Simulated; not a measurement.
Runs of the program on SnS. Symmetry: F-43m, No. 216, cubic system. The conventional cell has a = 6.530 Å, b = 6.530 Å, c = 6.530 Å, α = 90.00°, β = 90.00°, γ = 90.00°. Sn (site symmetry -43m) has 4 S at 2.83 Å as nearest neighbours. Around S (site symmetry -43m) lie 4 Sn at 2.83 Å. Measurements of this composition are mostly on another form, of space group No. 62.

| task | level | spin | cell | k mesh | smearing | points for each segment of the path | gap on the mesh (eV) | pressure (GPa) | relaxed volume (Å³/atom) |
| --- | --- | --- | --- | --- | --- | --- | --- | --- | --- |
| Born charges and dielectric tensor | LDA | off | as given | 7 × 7 × 7 | fixed | - | 0.28 | - | - |
| relaxation of cell and atoms | RPBE+D3(BJ) | off | relaxed | 7 × 7 × 7 | fermi-dirac 0.05 eV | - | 0.45 | 0.0 | 34.06 |
| relaxation of cell and atoms | PBEsol+D4 | off | relaxed | 7 × 7 × 7 | fermi-dirac 0.05 eV | - | (b) | 0.0 | 32.39 |
| band structure | RPBE | off | as given | 7 × 7 × 7 | fermi-dirac 0.05 eV | 14 | 0.51 | (a) | - |
| band structure | PBEsol | SOC, no magnetisation | as given | 5 × 5 × 5 | fermi-dirac 0.05 eV | 14 | - | -1.8 | - |

Alike in all rows: potentials or basis built-in PAW; cutoff (eV) 420.

Problem. Estimate the missing entries.

Solution. (a) 1.3; (b) none.

Caveats: the PAW data sets come from PBE, with cores solved anew for the run's functional, which leaves a small shift of forces and pressure; spin-orbit coupling is left out, which moves the levels of the heavy elements (some runs); odd divisions of the mesh miss points on the zone boundary, where band edges often lie, so the gap on the mesh can be too wide (some runs); the plane-wave basis is chosen anew once the cell has moved, so the energies of steps on either side of that aren't comparable (some runs); the gap is small at this level, which inflates the dielectric constant (some runs); pairwise dispersion overbinds metals, which lowers pressure and volume (some runs); the k mesh misses the band edges, so the gap on the mesh is wider than the one along the path (some runs).

A k mesh can miss the band edges, and rows without SOC leave out spin-orbit coupling on Sn.

Timing: 5 timed runs behind this (inputs of 2 atoms) took 10 to 55 s of wall time each (median 18 s), on 2 threads of Intel Xeon at 2.5 GHz (Skylake/Cascade Lake). Among them: RPBE band structure, 10 s; PBEsol+D4 cell relaxation, 15 s; RPBE+D3(BJ) cell relaxation, 18 s; PBEsol band structure with spin-orbit coupling, 38 s. Launch command: `dft run input.yaml --threads 2 --pin off --max-ram 5632MiB --backend cpu --events-out ev --progress --plain --runs-dir out`. Each time covers all that its run computed. The hosts were shared with other jobs. The program was a development build.
